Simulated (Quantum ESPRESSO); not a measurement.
The system is TlBr.

```
Tl Br
1.0
     3.98000    0.00000    0.00000
     0.00000    3.98000    0.00000
     0.00000    0.00000    3.98000
Tl Br
1 1
Direct
  0.00000 0.00000 0.00000
  0.50000 0.50000 0.50000
```

* Program: Quantum ESPRESSO 7.5
* Task: phonons
* Functional: LDA
* Potentials or basis: JTH 2.0 LDA
* Cutoff: 490 eV
* Density cutoff: 2939 eV
* k mesh: 4 × 4 × 4, shifted
* Occupations: fermi-dirac, width 0.05 eV
* Spin: no spin polarisation
* Form of the LDA correlation: PW92
* Mixing beta: 0.5
* Most SCF iterations: 120
* SCF threshold: 4e-10 Ry

The first run showed a gap, so the response started from a second, tighter run with fixed occupations.

Question: What is the highest optical frequency at the zone centre, leaving out the macroscopic field of polar modes?

Answer: 51 cm⁻¹, a mode of symmetry T1u (IR).

Optical modes at Γ, degenerate ones joined, polar ones without the macroscopic field:
| cm⁻¹ | components | symmetry | active in | IR intensity, summed ((D/Å)²/amu) |
| --- | --- | --- | --- | --- |
| 51 | 3 | T1u | IR | 5.68 |

Timing: the LDA phonon run behind this took 85 s of wall time on one thread of Arm Neoverse V2. The host was shared with other jobs, which can slow a run.
